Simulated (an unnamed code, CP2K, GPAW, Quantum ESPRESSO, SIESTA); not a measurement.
One calculation of SrNbO3, 5 ways

```xyz
5
Lattice="4.0697 0.0000 0.0000 0.0000 4.0697 0.0000 0.0000 0.0000 4.0697" Properties=species:S:1:pos:R:3 pbc="T T T"
Nb    0.0000    0.0000    0.0000
Sr    2.0348    2.0348    2.0348
O     2.0348    0.0000    0.0000
O     0.0000    0.0000    2.0348
O     0.0000    2.0348    0.0000
```

The cell comes from a database or a generator and needn't be the stable form of this composition.

Alike in all runs: task band structure; functional LDA; k mesh 7 × 7 × 7; occupations fermi-dirac, width 0.05 eV; no spin polarisation; no spin-orbit coupling. LDA stands for any of its common fits. Pressure is positive in compression and, in plane waves, holds the error of the finite cutoff.

| program and potentials | plane-wave cutoff (eV) | notes | pressure (GPa) |
| --- | --- | --- | --- |
| SIESTA, files PseudoDojo sr-lda-0.4.1-standard, DZP (energy shift 0.003 Ry; two zetas on semicore shells; d shell added on Sr) | - | atomic basis | -7.64 |
| GPAW, the program's PAW data sets (release 1.2.1) made for this functional | 800 | - | -12.75 |
| CP2K, GTH_POTENTIALS Nb GTH-PADE-q13, Sr GTH-PADE-q10, O GTH-PADE-q6; TZVP-MOLOPT-PBE-GTH basis | - | atomic basis | -9.17 |
| unnamed code, all-electron LAPW, scalar-relativistic | - | - | ? |
| Quantum ESPRESSO, GBRV 1.5 LDA | 612 | - | -11.10 |

Task: Estimate from the other rows what the run with the unnamed code, all-electron LAPW, scalar-relativistic gave.

Result: Pressure -11.19 GPa. The other rows, which needn't bracket it: pressure -12.75 to -7.64.

Wall times with 5 atoms in the input: LDA band structure in the unnamed code, 16 s on 4 threads. The hosts were shared, and the unnamed code was a development build. Quantum ESPRESSO was version 7.5.
